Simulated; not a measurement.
# HfSiO4 (I4_1/amd): Sn in place of Hf

What happens around Sn in place of Hf in HfSiO4 (I4_1/amd)? The defect sits in a supercell of 36 host atoms, whose cell is held.

Method: DFT PBEsol, scalar-relativistic, plane waves, PAW.

3 further runs of the same task are left out: 3 set aside as unsound or not needed.

## Step 1: Starting point

The cell holds 36 atoms (Hf5O24Si6Sn): a = 6.582 Å, b = 6.582 Å, c = 10.087 Å, α = 109.04°, β = 109.04°, γ = 90.00°.

The coordinates of this cell stand in the input of its own run.

The host was relaxed before at PBEsol: a = 6.582 Å, b = 6.582 Å, c = 5.966 Å, α = 90.00°, β = 90.00°, γ = 90.00° (conventional cell), 10.770 Å³/atom.

Places, in fractions of the supercell: Sn in place of Hf at (0.000, 0.000, 0.000). The start keeps the symmetry of the ideal site.

Earlier runs gave the host's free energy in this supercell, -110832.722 eV, its gap, 5.37 eV.

## Step 2: Charge 0, atoms relaxed

input.yaml reads:

```yaml
crystal:
  lattice:
    - [0.0, 6.5820233878, 0.0]
    - [6.5820233878, 0.0, 0.0]
    - [-3.2910116939, -3.2910116939, -8.9492009201]
  atoms:
    - { symbol: Sn, position: [0.0, 0.0, 0.0] }
    - { symbol: Hf, position: [0.6666666667, 0.6666666667, 0.3333333333] }
    - { symbol: Hf, position: [0.3333333333, 0.3333333333, 0.6666666667] }
    - { symbol: Hf, position: [0.75, 0.25, 0.5] }
    - { symbol: Hf, position: [0.4166666667, 0.9166666667, 0.8333333333] }
    - { symbol: Hf, position: [0.0833333333, 0.5833333333, 0.1666666667] }
    - { symbol: Si, position: [0.25, 0.75, 0.5] }
    - { symbol: Si, position: [0.9166666667, 0.4166666667, 0.8333333333] }
    - { symbol: Si, position: [0.5833333333, 0.0833333333, 0.1666666667] }
    - { symbol: Si, position: [0.1666666667, 0.1666666667, 0.3333333333] }
    - { symbol: Si, position: [0.8333333333, 0.8333333333, 0.6666666667] }
    - { symbol: Si, position: [0.5, 0.5, 1.0] }
    - { symbol: O, position: [0.7091666738, 0.8939583177, 0.7879166354] }
    - { symbol: O, position: [0.3758333405, 0.5606249843, 0.1212499687] }
    - { symbol: O, position: [0.0425000072, 0.227291651, 0.454583302] }
    - { symbol: O, position: [0.3106249843, 0.9954166282, 0.6212499687] }
    - { symbol: O, position: [0.977291651, 0.6620832949, 0.954583302] }
    - { symbol: O, position: [0.6439583177, 0.3287499615, 0.2879166354] }
    - { symbol: O, position: [0.3106249843, 0.6258333405, 0.6212499687] }
    - { symbol: O, position: [0.977291651, 0.2925000072, 0.954583302] }
    - { symbol: O, position: [0.6439583177, 0.9591666738, 0.2879166354] }
    - { symbol: O, position: [0.4120832949, 0.227291651, 0.454583302] }
    - { symbol: O, position: [0.0787499615, 0.8939583177, 0.7879166354] }
    - { symbol: O, position: [0.7454166282, 0.5606249843, 0.1212499687] }
    - { symbol: O, position: [0.772708349, 0.5879167051, 0.545416698] }
    - { symbol: O, position: [0.4393750157, 0.2545833718, 0.8787500313] }
    - { symbol: O, position: [0.1060416823, 0.9212500385, 0.2120833646] }
    - { symbol: O, position: [0.3741666595, 0.6893750157, 0.3787500313] }
    - { symbol: O, position: [0.0408333262, 0.3560416823, 0.7120833646] }
    - { symbol: O, position: [0.7074999928, 0.022708349, 0.045416698] }
    - { symbol: O, position: [0.0045833718, 0.6893750157, 0.3787500313] }
    - { symbol: O, position: [0.6712500385, 0.3560416823, 0.7120833646] }
    - { symbol: O, position: [0.3379167051, 0.022708349, 0.045416698] }
    - { symbol: O, position: [0.1060416823, 0.2908333262, 0.2120833646] }
    - { symbol: O, position: [0.772708349, 0.9574999928, 0.545416698] }
    - { symbol: O, position: [0.4393750157, 0.6241666595, 0.8787500313] }
  host:
    lattice:
      - [-3.2910116939, 3.2910116939, 2.9830669734]
      - [3.2910116939, -3.2910116939, 2.9830669734]
      - [3.2910116939, 3.2910116939, -2.9830669734]
    atoms:
      - { symbol: Hf, position: [0.0, 0.0, 0.0] }
      - { symbol: Hf, position: [0.75, 0.25, 0.5] }
      - { symbol: Si, position: [0.25, 0.75, 0.5] }
      - { symbol: Si, position: [0.5, 0.5, 0.0] }
      - { symbol: O, position: [0.1333334031, 0.318125047, 0.8152083561] }
      - { symbol: O, position: [0.068125047, 0.7529166908, 0.6847916439] }
      - { symbol: O, position: [0.068125047, 0.3833334031, 0.3152083561] }
      - { symbol: O, position: [0.5029166908, 0.318125047, 0.1847916439] }
      - { symbol: O, position: [0.681874953, 0.4970833092, 0.8152083561] }
      - { symbol: O, position: [0.6166665969, 0.931874953, 0.6847916439] }
      - { symbol: O, position: [0.2470833092, 0.931874953, 0.3152083561] }
      - { symbol: O, position: [0.681874953, 0.8666665969, 0.1847916439] }
basis:
  ecutwfc: 420
  xc_grid: 2
kpoints:
  mp_grid: { grid: [2, 2, 2], shift: [0.0, 0.0, 0.0] }
hamiltonian:
  xc: pbesol
scf:
  occupations: { method: gaussian, width: 0.02 }
output:
  forces: true
  stress: false
  eigenvalues: true
  charged_corrections: { defect_position: [0.0, 0.0, 0.0] }
relax:
  adjacent_minimum: "off"
  f_tol: 0.03
  max_steps: 40
```

Launch:

```console
$ dft run input.yaml --threads 8 --pin off --max-ram 16384MiB --backend cpu --events-out ev --progress --plain --runs-dir out
```

Standard output, shortened:

```text
Warning: RAYON_NUM_THREADS=8 ignored (pool sized by the plan → 8); use --threads N
[...]
Pseudopotentials: kind: paw
Pseudopotential: Sn, paw, valence charge 14, recommended cutoff 420 eV (normal), Sn.paw
Pseudopotential: Hf, paw, valence charge 26, recommended cutoff 420 eV (normal), Hf.paw
Pseudopotential: Si, paw, valence charge 4, recommended cutoff 420 eV (normal), Si.paw
Pseudopotential: O, paw, valence charge 6, recommended cutoff 420 eV (normal), O.paw
Functional definition: PBEsol
[...]
Crystal: 36 atoms, lattice volume = 387.707 Å³
Basis set: ecut = 420 eV, 7565 PW (Γ), exchange–correlation on 90×90×144 points (8 copies of the dense FFT grid, shifted against one another)
Bands: 192, of which v1, the nominal top of the filled ones, is band 156 counted from 1 (155 counted from 0)
Symmetry: 8 space group operations
Space group: I-4m2 (ITA 119), of the structure as read, at distance tolerance 7.3e-5 Å
k-points: 4 of 8
[...]
SCF iter   1: F=—  HF=-101178.201195 eV  |F-HF|=—  |Δ(HF+E_count)|=         —  Δρ=1.65e-2  dr2=8.74e-1  ethr=1.77e-3  ⟨swp⟩=5.5  Hψ=2997  notcnv=0  defer=40
[...]
relax step   1: F+E_penalty+E_count = -101177.96554983 eV  Δ(F+E_penalty+E_count) = +0.000e0 eV  max|allowed force component| = 3.753e-1 eV/Å  Δτ_max = 0.0000 Å  (6 SCF iters, dr2 threshold 2.25e-5 eV, accepted)
[...]
relax step   4: F+E_penalty+E_count = -101177.98681974 eV  Δ(F+E_penalty+E_count) = -6.736e-4 eV  max|allowed force component| = 3.176e-2 eV/Å  Δτ_max = 0.0037 Å  (4 SCF iters, dr2 threshold 1.29e-6 eV, accepted)
[...]
relax step   5: F+E_penalty+E_count = -101177.98703591 eV  Δ(F+E_penalty+E_count) = -2.162e-4 eV  max|allowed force component| = 2.581e-3 eV/Å  Δτ_max = 0.0013 Å  (5 SCF iters, accepted)
SCF converged after 5 iterations
Free energy (F): -101177.987036 eV
[...]
E sigma→0 (E₀):  -101177.987036 eV
Fermi energy:    11.181171 eV
[...]
--- Forces (eV/Å), atoms counted from 1 ---
  atom   1  Sn     0.00000000    -0.00000000     0.00000000
  atom   2  Hf    -0.00000000    -0.00000000    -0.00219767
  atom   3  Hf    -0.00000000     0.00000000     0.00219767
  atom   4  Hf     0.00000000     0.00000000     0.00000000
  atom   5  Hf     0.00000000     0.00000000    -0.00258087
  atom   6  Hf     0.00000000     0.00000000     0.00258087
  atom   7  Si    -0.00000000    -0.00000000     0.00000000
  atom   8  Si    -0.00000000     0.00000000     0.00105289
[...]
--- Band table (eV) ---
```

## Step 3: The output, continued: Sn_Hf, charge +0, atoms relaxed at the host's cell

Output, continued, shortened:

```text
[...]
--- Relaxed structure (5 steps of the walk, 5 accepted, 0 SCFs on fresh bases) ---
  F+E_penalty+E_count = -101177.98703591 eV   max|allowed force component| = 2.581e-3 eV/Å
  atoms:
    - { symbol: Sn, position: [-3.278373202748776e-21, -1.3344700155108037e-20, -1.1132349565660823e-20] }
    - { symbol: Hf, position: [0.666355534365383, 0.666355534365383, 0.33271106873076567] }
    - { symbol: Hf, position: [0.3336444656346171, 0.3336444656346171, 0.6672889312692342] }
    - { symbol: Hf, position: [0.7500000000000001, 0.25, 0.5] }
    - { symbol: Hf, position: [0.41592193760483875, 0.9159219376048389, 0.8318438752096775] }
    - { symbol: Hf, position: [0.08407806239516129, 0.5840780623951614, 0.1681561247903226] }
    - { symbol: Si, position: [0.25, 0.7500000000000001, 0.5] }
    - { symbol: Si, position: [0.9168332998422057, 0.4168332998422058, 0.8336665996844116] }
[...]
    - { symbol: O, position: [0.4392367649576049, 0.2547058566756017, 0.8784735299152098] }
    - { symbol: O, position: [0.10692087624162325, 0.9210224320903467, 0.2138417524832465] }
    - { symbol: O, position: [0.3748659580229886, 0.6896632345283881, 0.3793264690567759] }
    - { symbol: O, position: [0.040991666945647987, 0.35635479271784193, 0.7127095854356839] }
    - { symbol: O, position: [0.7049954105918387, 0.021352526874775523, 0.042705053749551046] }
    - { symbol: O, position: [0.004460511033787279, 0.6896632345283881, 0.3793264690567759] }
    - { symbol: O, position: [0.6717179184900359, 0.35635479271784193, 0.7127095854356839] }
    - { symbol: O, position: [0.33770964315771235, 0.021352526874775523, 0.042705053749551046] }
    - { symbol: O, position: [0.10692087624162325, 0.2928193203928998, 0.2138417524832465] }
    - { symbol: O, position: [0.7723996030011155, 0.9574757945802868, 0.5447992060022312] }
    - { symbol: O, position: [0.4392367649576049, 0.6237676732396081, 0.8784735299152098] }
```

It took 15 s on 8 threads of Arm Neoverse V2, shared host; peak memory 1.6 GiB.

The steps of the relaxation:

```
step  energy from step 1 (eV/cell)  largest force component (eV/Å)
   1                        0.0000                          0.3753
   2                       -0.0158                          0.3208
   3                       -0.0206                          0.1074
   4                       -0.0213                          0.0318
   5                       -0.0215                          0.0026
```

Step 1 is the start.

The largest move, 0.03 Å, is shared by several atoms, O30 among them.

Result: free energy -101177.987 eV, gap on the mesh 3.26 eV.

## Step 4: The neighbours

| state | neighbours of the first change (round the atom where it ends) | largest move from the ideal sites (Å) | cell moment (μB) | gap on the mesh (eV) |
| --- | --- | --- | --- | --- |
| ideal sites | 4 O at 2.11, 4 O at 2.25 Å |  | 0.00 |  |
| charge 0 | 4 O at 2.12, 4 O at 2.27 Å | 0.03 | 0.00 | 3.26 |

## Step 5: What came out

| quantity | value |
| --- | --- |
| formation energy, neutral | 6.49 eV |
| largest move, neutral | 0.03 Å |

In words: With atoms taken from and given to the elements' standard states, the neutral defect costs 6.49 eV; that is one limit of the chemical potentials, and it holds no correction for gases. In the neutral cell the nearest neighbours hardly move on average. A cell of 36 atoms is small: the defect feels its images, and no test of size was made. Spin–orbit coupling is left out.
